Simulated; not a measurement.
# Hf3N2: a relaxation

Aim: relax the cell and atoms of Hf3N2.

Program: an electronic-structure code. Level of theory: DFT PBEsol, scalar-relativistic, plane waves, PAW. These are calculated values, not measurements.

2 further runs of the same task are left out: 2 set aside as unsound or not needed.

## Step 1: The structure to begin with

Symmetry: R3m, No. 160, trigonal system. The conventional cell has a = 3.188 Å, b = 3.188 Å, c = 23.896 Å, α = 90.00°, β = 90.00°, γ = 120.00°. Hf (site symmetry 3m) is surrounded by 3 N at 2.26 Å. Around Hf (site symmetry 3m) lie 6 N at 2.28 to 2.32 Å. Hf (site symmetry 3m) is surrounded by 3 N at 2.24 Å. N (site symmetry 3m) has 6 Hf at 2.26 to 2.28 Å as nearest neighbours. N (site symmetry 3m) has 6 Hf at 2.24 to 2.32 Å as nearest neighbours.

Structure file:

```cif
data_structure
_symmetry_space_group_name_H-M 'P 1'
_symmetry_Int_Tables_number 1
_cell_length_a 8.1752
_cell_length_b 8.1752
_cell_length_c 8.1752
_cell_angle_alpha 22.488
_cell_angle_beta 22.488
_cell_angle_gamma 22.488
_cell_volume 70.11
loop_
_atom_site_label
_atom_site_type_symbol
_atom_site_fract_x
_atom_site_fract_y
_atom_site_fract_z
_atom_site_occupancy
Hf1 Hf 0.99907 0.99907 0.99907 1
Hf2 Hf 0.77692 0.77692 0.77692 1
Hf3 Hf 0.22289 0.22289 0.22289 1
N1 N 0.38752 0.38752 0.38752 1
N2 N 0.50250 0.50250 0.50250 1
```

The structure comes from the Materials Project (structure only).

## Step 2: A first look at the start

File input.yaml:

```yaml
crystal:
  lattice:
    - [1.594030058, 0.9203136831, 7.9652816906]
    - [-1.594030058, 0.9203136831, 7.9652816906]
    - [0.0, -1.8406273662, 7.9652816906]
  atoms:
    - { symbol: Hf, position: [0.999074, 0.999074, 0.999074] }
    - { symbol: Hf, position: [0.776915, 0.776915, 0.776915] }
    - { symbol: Hf, position: [0.222894, 0.222894, 0.222894] }
    - { symbol: "N", position: [0.387516, 0.387516, 0.387516] }
    - { symbol: "N", position: [0.502501, 0.502501, 0.502501] }
basis:
  ecutwfc: 420
kpoints:
  mp_grid: { grid: [6, 6, 6] }
hamiltonian:
  xc: pbesol
scf:
  occupations: { method: gaussian, width: 0.1 }
output:
  forces: true
  stress: true
  eigenvalues: true
```

Run with:

```bash
dft run input.yaml --threads 1 --pin off --max-ram 2560MiB --backend cpu --events-out ev --progress --plain --runs-dir out
```

Log (excerpt; [...] marks lines left out):

```text
Warning: RAYON_NUM_THREADS=1 ignored (pool sized by the plan → 1); use --threads N
[...]
Pseudopotentials: kind: paw
Pseudopotential: Hf, paw, valence charge 26, recommended cutoff 420 eV (normal), Hf.paw
Pseudopotential: N, paw, valence charge 5, recommended cutoff 420 eV (normal), N.paw
Functional definition: PBEsol
[...]
Crystal: 5 atoms, lattice volume = 70.111 Å³
Basis set: ecut = 420 eV, 1383 PW (Γ), FFT grids on a1−a3, a2−a3, a3, exchange–correlation on 48×48×120 points (8 copies of the dense FFT grid, shifted against one another)
Bands: 53, of which v1, the nominal top of the filled ones, is band 44 counted from 1 (43 counted from 0)
Symmetry: 6 space group operations
Space group: R3m (ITA 160), of the structure as read, at distance tolerance 4.1e-5 Å
k-points: 32 of 216 (time reversal used)
[...]
SCF iter   1: F=—  HF=-47558.445939 eV  |F-HF|=—  |Δ(HF+E_count)|=         —  Δρ=9.65e-3  dr2=1.87e-1  ethr=1.77e-3  ⟨swp⟩=4.5  Hψ=4949  notcnv=0  defer=7
[...]
SCF iter  10: F=-47558.421082 eV  HF=-47558.421082 eV  |F-HF|=3.26e-8  |Δ(HF+E_count)|=   1.13e-7  Δρ=5.56e-6  dr2=2.88e-8  ethr=1.14e-10  ⟨swp⟩=11.2  Hψ=8804  notcnv=0
[...]
SCF converged after 10 iterations
Free energy (F): -47558.421082 eV
[...]
E sigma→0 (E₀):  -47558.414352 eV
Entropy (-TS):   -0.013460 eV (-2.692 meV/atom)
Fermi energy:    21.312823 eV
[...]
--- Forces (eV/Å), atoms counted from 1 ---
  atom   1  Hf     0.00000000    -0.00000000     0.25455041
  atom   2  Hf     0.00000000     0.00000000     0.05278427
  atom   3  Hf     0.00000000    -0.00000000    -0.32559991
  atom   4  N      0.00000000     0.00000000    -0.05916593
  atom   5  N      0.00000000     0.00000000     0.07751409
[...]
--- Stress (GPa, compression-positive) ---
       -5.855803       0.000000      -0.000000
        0.000000      -5.855803      -0.000000
       -0.000000      -0.000000      -6.791863
  P = ⅓ Tr σ = -6.1678 GPa (-61.678 kbar)
--- Band table (eV; the first three rows and the last of 32) ---
[...]
```

Run time: 5.9 s. Hardware: 1 thread of Intel Xeon 6975P-C (Granite Rapids), shared host; peak memory 0.42 GiB.

From the probe: pressure -6.2 GPa, largest force 0.33 eV/Å, gap on this mesh none (metal). The gap decides the next run's mesh: 12×12×12 points.

## Step 3: Full relaxation

input.yaml, as its differences from that of step 2:

```diff
@@ -14,3 +14,3 @@
 kpoints:
-  mp_grid: { grid: [6, 6, 6] }
+  mp_grid: { grid: [12, 12, 12] }
 hamiltonian:
@@ -23 +23,10 @@
   eigenvalues: true
+  write_density: true
+  write_potential: true
+  elf: true
+  volumetric_format: npy
+relax:
+  adjacent_minimum: "off"
+  f_tol: 0.005
+  max_steps: 80
+  cell: { stress_tol: 0.05 }
```

Run with:

```bash
dft run input.yaml --threads 1 --pin off --max-ram 2560MiB --backend cpu --events-out ev --progress --plain --runs-dir out
```

Log:

```text
Warning: RAYON_NUM_THREADS=1 ignored (pool sized by the plan → 1); use --threads N
basis.fft_grid_basis auto: the FFT boxes are laid along the combinations [[1, -1, 0], [0, 1, 0], [0, -1, 1]] of the cell's own vectors, 3.188, 8.175 and 3.188 Å long. The dense box has 24×60×24 points. Along the cell's own vectors, as sized, it would have 60×60×60, 6.25 times as many. Of the 6 symmetry operations that the crystal satisfies within crystal.symmetry.tolerance (time reversal apart; of a slab, those that keep its plane) the dense box along the cell's own vectors carries 6, and the one as laid loses 4 of those. basis.fft_grid_basis: typed keeps the cell's own vectors: state it where this run's energies or levels are differenced outside the engine with another run's, or held beside a run that keeps those vectors. Those combinations have planes normal to reciprocal vector 3, as the cell's own vectors have. Each planar average written beside output.write_density, output.write_potential has a row for each plane of the box: 24. The volumetric files lie along those combinations, not along the cell's own vectors: a cube or XSF file states them, and fields.json those of NumPy files.
Engine: dft, x86_64-unknown-linux-gnu
[... 4 set-up lines as earlier in the session ...]
  exchange = pbesol_x
  correlation = pbesol_c
Crystal: 5 atoms, lattice volume = 70.111 Å³
Basis set: ecut = 420 eV, 1383 PW (Γ), FFT grids on a1−a2, a2, −a2+a3, exchange–correlation on 48×120×48 points (8 copies of the dense FFT grid, shifted against one another)
Bands: 53, of which v1, the nominal top of the filled ones, is band 44 counted from 1 (43 counted from 0)
[... 2 set-up lines as earlier in the session ...]
k-points: 189 of 1728 (time reversal used)
Non-local potential: Hf, projectors of the file, l = 0: 3, l = 1: 2, l = 2: 2, l = 3: 3
Non-local potential: N, projectors of the file, l = 0: 2, l = 1: 2, l = 2: 1
PAW form: soft (Blöchl's): semilocal exchange-correlation on the pseudo side does not see the compensation charge
PAW frozen core: Hf, regenerated for the run's functional, and the local potential with it (the file was generated under x = pbe(κ = 0.804, μ = 0.2195149727645171), c = pbe(β = 0.06672455060314922))
PAW frozen core: N, regenerated for the run's functional, and the local potential with it (the file was generated under x = pbe(κ = 0.804, μ = 0.2195149727645171), c = pbe(β = 0.06672455060314922))
PAW one-centre angular grid: Hf, 590 points (default); XC on 64 Gauss nodes
PAW one-centre angular grid: N, 110 points (default); XC on 64 Gauss nodes
Initial density: superposition of atomic densities (neutral atoms: chi_scale 0, normalization atom), corrected by the library's trained network
Initial wavefunctions: pseudopotential atomic-orbital guess
Functional: x = pbesol(κ = 0.804, μ = 0.12345679012345678), c = pbesol(β = 0.046)
SCF iter   1: F=—  HF=-47558.422379 eV  |F-HF|=—  |Δ(HF+E_count)|=         —  Δρ=9.48e-3  dr2=1.90e-1  ethr=1.77e-3  ⟨swp⟩=4.5  Hψ=29169  notcnv=0  defer=53
preconditioner: auto → Kerker (q_TF=auto, 2.834 Å⁻¹)  [metal: Δε(μ)=0.020 eV  Ē_g=17.772 eV  σ=0.100 eV  W_gap=0.11  n_scr=30 (ndim 8)  ℏωp=40.2 eV  f_vac=0.000  D(μ)=2.35/eV (n_scr^D=18)]
SCF iter   2: F=—  HF=-47558.405883 eV  |F-HF|=—  |Δ(HF+E_count)|=   1.65e-2  Δρ=4.43e-3  dr2=5.11e-2  ethr=2.16e-4  ⟨swp⟩=1.0  Hψ=11541  notcnv=0  defer=162
SCF iter   3: F=—  HF=-47558.400598 eV  |F-HF|=—  |Δ(HF+E_count)|=   5.28e-3  Δρ=1.80e-3  dr2=8.46e-3  ethr=5.81e-5  ⟨swp⟩=1.9  Hψ=9740  notcnv=0  defer=162
SCF iter   4: F=—  HF=-47558.399380 eV  |F-HF|=—  |Δ(HF+E_count)|=   1.22e-3  Δρ=8.96e-4  dr2=8.28e-4  ethr=9.62e-6  ⟨swp⟩=2.0  Hψ=13907  notcnv=0  defer=162
SCF iter   5: F=—  HF=-47558.398750 eV  |F-HF|=—  |Δ(HF+E_count)|=   6.30e-4  Δρ=4.63e-4  dr2=1.76e-4  ethr=9.41e-7  ⟨swp⟩=2.0  Hψ=16067  notcnv=0  defer=162
SCF iter   6: F=—  HF=-47558.398721 eV  |F-HF|=—  |Δ(HF+E_count)|=   2.89e-5  Δρ=1.56e-4  dr2=2.69e-5  ethr=2.00e-7  ⟨swp⟩=2.0  Hψ=17671  notcnv=0  defer=162
SCF iter   7: F=—  HF=-47558.398690 eV  |F-HF|=—  |Δ(HF+E_count)|=   3.12e-5  Δρ=7.07e-5  dr2=4.49e-6  ethr=3.05e-8  ⟨swp⟩=2.0  Hψ=17037  notcnv=0  defer=258
SCF iter   8: F=—  HF=-47558.398689 eV  |F-HF|=—  |Δ(HF+E_count)|=   8.73e-7  Δρ=2.96e-5  dr2=7.82e-7  ethr=5.10e-9  ⟨swp⟩=2.8  Hψ=18459  notcnv=0  defer=274
SCF iter   9: F=—  HF=-47558.398688 eV  |F-HF|=—  |Δ(HF+E_count)|=   1.06e-6  Δρ=1.20e-5  dr2=1.45e-7  ethr=8.89e-10  ⟨swp⟩=2.5  Hψ=17732  notcnv=0  defer=277
SCF iter  10: F=-47558.398688 eV  HF=-47558.398688 eV  |F-HF|=3.73e-8  |Δ(HF+E_count)|=   4.97e-8  Δρ=5.55e-6  dr2=2.74e-8  ethr=1.00e-12  ⟨swp⟩=5.7  Hψ=115932  notcnv=0
SCF 1 converged in 10 iterations: F = -47558.398688 eV  dr2 = 2.74e-8
  Residual-converged pass: ⟨swp⟩=1.3  Hψ=11102  notcnv=0  max |occ|·‖R‖ = 7.1e-9 eV (tolerance 1.0e-8 eV)  dr2=2.74e-8  dr2_onsite=2.40e-8  max |Δocc| = 7.5e-13
relax step   1: F+E_penalty+E_count = -47558.39868792 eV  Δ(F+E_penalty+E_count) = +0.000e0 eV  max|allowed force component| = 2.861e-1 eV/Å  Δτ_max = 0.0000 Å  P = -6.145 GPa  Ω = 70.111 Å³  (10 SCF iters, dr2 threshold 1.00e-7 eV, accepted)
[... from here on, the SCF cycles and remarks between the steps are left out ...]
relax step   2: F+E_penalty+E_count = -47557.98887141 eV  Δ(F+E_penalty+E_count) = +4.098e-1 eV  max|allowed force component| = 2.410e0 eV/Å  Δτ_max = 0.1207 Å  P = +12.964 GPa  Ω = 64.000 Å³  energy of the carried Pulay correction = +1.340e-2 eV  (10 SCF iters, dr2 threshold 5.00e-7 eV, rejected (line search))
relax step   3: F+E_penalty+E_count = -47558.44075581 eV  Δ(F+E_penalty+E_count) = -4.207e-2 eV  max|allowed force component| = 9.989e-2 eV/Å  Δτ_max = 0.0037 Å  P = -0.955 GPa  Ω = 68.431 Å³  energy of the carried Pulay correction = +3.563e-3 eV  (15 SCF iters, accepted)
relax step   4: F+E_penalty+E_count = -47558.44280987 eV  Δ(F+E_penalty+E_count) = -2.054e-3 eV  max|allowed force component| = 3.493e-2 eV/Å  Δτ_max = 0.0028 Å  P = +0.042 GPa  Ω = 68.147 Å³  energy of the carried Pulay correction = +4.175e-3 eV  (5 SCF iters, dr2 threshold 5.00e-7 eV, accepted)
relax step   5: F+E_penalty+E_count = -47558.44289138 eV  Δ(F+E_penalty+E_count) = -8.151e-5 eV  max|allowed force component| = 3.867e-2 eV/Å  Δτ_max = 0.0046 Å  P = +0.028 GPa  Ω = 68.173 Å³  energy of the carried Pulay correction = +4.118e-3 eV  (7 SCF iters, dr2 threshold 7.63e-8 eV, accepted)
relax step   6: F+E_penalty+E_count = -47558.44294475 eV  Δ(F+E_penalty+E_count) = -5.337e-5 eV  max|allowed force component| = 6.208e-3 eV/Å  Δτ_max = 0.0021 Å  P = +0.012 GPa  Ω = 68.180 Å³  energy of the carried Pulay correction = +4.104e-3 eV  (6 SCF iters, dr2 threshold 9.35e-8 eV, accepted)
relax step   7: F+E_penalty+E_count = -47558.44294241 eV  Δ(F+E_penalty+E_count) = +2.336e-6 eV  max|allowed force component| = 1.273e-3 eV/Å  Δτ_max = 0.0003 Å  P = -0.000 GPa  Ω = 68.182 Å³  energy of the carried Pulay correction = +4.099e-3 eV  (5 SCF iters, dr2 threshold 2.41e-9 eV, accepted)
relax step   8: F+E_penalty+E_count = -47558.43927701 eV  Δ(F+E_penalty+E_count) = +3.665e-3 eV  max|allowed force component| = 1.485e-3 eV/Å  Δτ_max = 0.0000 Å  P = -0.065 GPa  Ω = 68.182 Å³  stress off target by 7.64e-2 GPa  SCF on the basis re-selected at this cell (its energy is not comparable with the rows above)  (8 SCF iters)
relax step   9: F+E_penalty+E_count = -47558.43932790 eV  Δ(F+E_penalty+E_count) = -5.089e-5 eV  max|allowed force component| = 5.681e-4 eV/Å  Δτ_max = 0.0002 Å  P = -0.001 GPa  Ω = 68.161 Å³  energy of the carried Pulay correction = +4.640e-5 eV  (5 SCF iters, dr2 threshold 1.46e-8 eV, accepted)
relax step  10: F+E_penalty+E_count = -47558.43927583 eV  Δ(F+E_penalty+E_count) = +5.207e-5 eV  max|allowed force component| = 6.868e-4 eV/Å  Δτ_max = 0.0000 Å  P = -0.001 GPa  Ω = 68.161 Å³  stress off target by 2.31e-3 GPa  SCF on the basis re-selected at this cell (its energy is not comparable with the rows above)  (5 SCF iters)
basis re-selected at this cell: Δ(F+E_penalty+E_count) = +5.207e-5 eV, ΔP = -0.000 GPa vs the last step (what re-selecting the basis moved, of the pressure what is left beyond the Pulay correction that the steps carried, after the strain that the cell walked since its last selection, with what the two solves' SCF thresholds leave and, on support functions, any second-order correction that the steps lacked; it is no measure of the basis error at this ecutwfc). This SCF's stress stands 2.31e-3 GPa from its target on what of the cell is left free (relax.cell.stress_tol is 5.00e-2 GPa) and its largest allowed force component is 6.87e-4 eV/Å (relax.f_tol is 5.00e-3 eV/Å): within both
SCF converged after 5 iterations
Free energy (F): -47558.439276 eV
Harris-Foulkes:  -47558.439276 eV  (|F-HF|=2.91e-11)
Internal energy: -47558.424531 eV  (E = F + TS)
E sigma→0 (E₀):  -47558.431903 eV
Entropy (-TS):   -0.014745 eV (-2.949 meV/atom)
Fermi energy:    21.972950 eV
--- Per-component energies (eV) ---
  E_band       = 386.401180
  E_kinetic    = 1537.665682
  E_local      = -14646.607856  (includes V_loc(G=0)·N_el)
  E_nonlocal   = -3623.801873
  E_hartree    = 6926.659709
  E_xc         = -1015.394652
  E_vxc        = -954.476167  (∫ρ·V_xc dr)
  E_paw        = -20666.857509  (= ΣΔE_a)
  E_vpaw       = 4220.301915  (= ΣTr[D̂ρ^β])
  E_aug_tail   = 0.000183  (compensation charges beyond the density's cutoff)
  E_ewald      = -16073.897688
  E_core_change = 3.809472  (= ΣΔE_core)
  E_smearing   = -0.014745  (= −TS)
  E_closure    = -0.000000  (closes the sum)
  Σ components = -47558.439276   (vs F -47558.439276, Δ=0.00e0)
--- Forces (eV/Å), atoms counted from 1 ---
  atom   1  Hf    -0.00000000    -0.00000000     0.00068720
  atom   2  Hf     0.00000000     0.00000000     0.00057870
  atom   3  Hf    -0.00000000    -0.00000000    -0.00052233
  atom   4  N      0.00000000     0.00000000    -0.00040553
  atom   5  N      0.00000000     0.00000000    -0.00033619
  max |Σ_I F_I| component: 1.86e-6 eV/Å
--- Stress (GPa, compression-positive) ---
       -0.002313       0.000000       0.000000
        0.000000      -0.002313      -0.000000
        0.000000      -0.000000       0.001741
  P = ⅓ Tr σ = -0.0010 GPa (-0.010 kbar)
--- Band table (eV; the first three rows and the last of 189) ---
  k-point 0: bands = ["-40.2052", "-39.7049", "-39.6750", "-9.2792", "-8.7321", "-8.6417", "-8.6417", "-8.2005", "-8.1333", "-8.1333", "-8.0788", "-8.0788", "5.5119", "6.9755", "9.8456", "9.8511", "9.8511", "9.8771", "9.9005", "9.9005", "9.9436", "10.3352", "10.3597", "10.3663", "10.3663", "10.3716", "10.3716", "10.3900", "10.4026", "10.4094", "10.4094", "10.4256", "10.4256", "10.4336", "10.4550", "14.0509", "16.8780", "17.3342", "17.3342", "17.8592", "17.8592", "18.8703", "22.2442", "23.0632", "23.0632", "23.2558", "24.0142", "24.0142", "24.4155", "24.5789", "24.5789", "24.8138", "26.1298"]
[... 3 lines left out ...]
--- Relaxed structure (8 steps of the walk, 7 accepted, 2 SCFs on fresh bases) ---
  F+E_penalty+E_count = -47558.43927583 eV   max|allowed force component| = 6.868e-4 eV/Å   (the final SCF, on the basis selected at the relaxed cell)
  cell:  # Å, volume = 68.1614 Å³
    - [1.581633772769862, 0.913156684468084, 7.865679496794291]
    - [-1.581633772769862, 0.913156684468084, 7.865679496794291]
    - [7.452332384871458e-33, -1.826313368936169, 7.865679496794291]
  atoms:
    - { symbol: Hf, position: [0.9992323474323269, 0.9992323474323269, 0.9992323474323269] }
    - { symbol: Hf, position: [0.7770065387154351, 0.7770065387154351, 0.7770065387154349] }
    - { symbol: Hf, position: [0.22260984317947385, 0.22260984317947385, 0.22260984317947388] }
    - { symbol: N, position: [0.38746840792406073, 0.38746840792406073, 0.3874684079240607] }
    - { symbol: N, position: [0.5025828627487029, 0.5025828627487029, 0.5025828627487029] }
```

Wall time 7.3 min (1 thread of Intel Xeon 6975P-C (Granite Rapids), shared host); peak memory 0.79 GiB.

The steps of the relaxation:

```csv
step,energy from step 1 (eV/cell),largest force component (eV/Å),pressure (GPa),volume (Å³)
1,0.0000,0.2861,-6.14,70.11
2,0.4098,2.4099,12.96,64.00
3,-0.0421,0.0999,-0.95,68.43
4,-0.0441,0.0349,0.04,68.15
5,-0.0442,0.0387,0.03,68.17
6,-0.0443,0.0062,0.01,68.18
7,-0.0443,0.0013,0.00,68.18
8,-0.0406,0.0015,-0.06,68.18
9,-0.0406,0.0006,0.00,68.16
10,-0.0406,0.0007,0.00,68.16
```

Step 1 is the start. Steps 8, 10 each repeat the geometry before them on a plane-wave basis chosen anew, so the energy can jump there without any move. Step 2 was tried and not accepted.

Lengths and angles in the start's conventional setting:

|  | before | after | change |
| --- | --- | --- | --- |
| a (Å) | 3.188 | 3.163 | -0.8 % |
| b (Å) | 3.188 | 3.163 | -0.8 % |
| c (Å) | 23.896 | 23.597 | -1.3 % |
| volume (Å³/atom) | 14.02 | 13.63 | -2.8 % |
| shortest distance (Å) | 2.244 | 2.218 | -1.2 % |
| space group (0.01 Å) | R3m | R3m | same |

The run keeps the 6 symmetry operations of the start, so it could not have lowered the symmetry.

Axes a, b and c in the maps are those of this run's conventional cell (a, b, c = 3.163, 3.163, 23.597 Å).

Density in a lattice plane of the grid's cell (edges 3.16 and 23.60 Å, at 0.000 of the third edge), which holds Hf and N.

Ten even steps from '0' (0.14 e/Å³) to '9' (35.44 e/Å³):
```
000000
000000
000000
200000
100000
000000
000000
000000
000000
000000
000000
000000
000000
000000
100000
200000
000000
000000
000000
930003
```
Columns run along the first of these edges and rows up along the second, over one cell in 6 and 20 even steps from the bottom left corner. Atoms in the plane (fractional): Hf at (0.00, 1.00), Hf at (1.00, 0.78), Hf at (1.00, 0.22), N at (1.00, 0.39), N at (0.00, 0.50).

ELF in the same plane.

Ten even steps from ' ' (0.01) to '@' (0.84):
```
....==**==..
@@==..--..==
::::--==--::
@@##..--..##
@@++..++..++
--::::::::::
**--..--..--
##++--::--++
++::..==..::
  %%**..**%%
::..::==::..
==@@==..==@@
%%++..::..++
%%**::..::**
@@++..++..++
@@##..==..##
::::--==--::
++::..--..::
....++%%++..
%%@@::::::@@
```
Columns run along the first of these edges and rows up along the second, over one cell in 6 and 20 even steps from the bottom left corner. Atoms in the plane (fractional): Hf at (0.00, 1.00), Hf at (1.00, 0.78), Hf at (1.00, 0.22), N at (1.00, 0.39), N at (0.00, 0.50).

Both are smooth fields of the valence electrons: close to the nuclei they are not physical.

Outside the cores ELF peaks at 0.83 between the atoms, 1.9 Å from Hf; 0.82 in the shell around N, 0.6 Å from N.

## Step 4: Results

```
                                                               quantity                                                                        value
                                            relaxed cell (conventional)  a = 3.163 Å, b = 3.163 Å, c = 23.597 Å, α = 90.00°, β = 90.00°, γ = 120.00°
                                                   space group (0.01 Å)                                                                R3m (No. 160)
                                                                 volume                                                                13.63 Å³/atom
formation energy (elements from runs with the same settings, not shown)                                                                -1.48 eV/atom
                                                        gap on the mesh                                                                 none (metal)
```

**Reading.** Relaxation lowered the volume by 2.8 %. Spin-orbit coupling is left out for Hf.
